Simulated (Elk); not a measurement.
## BiTe: single point with PBEsol

Crystal: BiTe.

```xyz
2
Lattice="0.0000 3.2350 3.2350 3.2350 0.0000 3.2350 3.2350 3.2350 0.0000" Properties=species:S:1:pos:R:3 pbc="T T T"
Bi    0.0000    0.0000    0.0000
Te    3.2350    3.2350    3.2350
```

```json
{
  "Program": "Elk 11.2.3 (patched build)",
  "Task": "single point",
  "Functional": "PBEsol",
  "Potentials or basis": "APW+lo converged",
  "rgkmax": "10",
  "k mesh": "7 × 7 × 7",
  "Occupations": "fermi-dirac, width 0.05 eV",
  "Spin": "no spin polarisation"
}
```

```
Band gap on the k mesh               : none (metal or under the smearing width)
Density of states at the Fermi level : 2.89 states/eV per cell
```

Levels at points of the mesh, in eV from the Fermi level:
```tsv
k point	band 12	band 13	band 14	band 15	band 16	band 17	band 18	band 19
(0.00, 0.00, 0.00)	-8.17	-2.56	-2.56	-2.56	2.13	2.13	2.13	4.63
```

It took 60 s on 2 threads of Arm Neoverse V2, with other jobs on the host, peak memory 0.24 GiB.

Caveat: spin-orbit coupling is left out, which moves the levels of the heavy elements; some core charge leaks from the spheres.
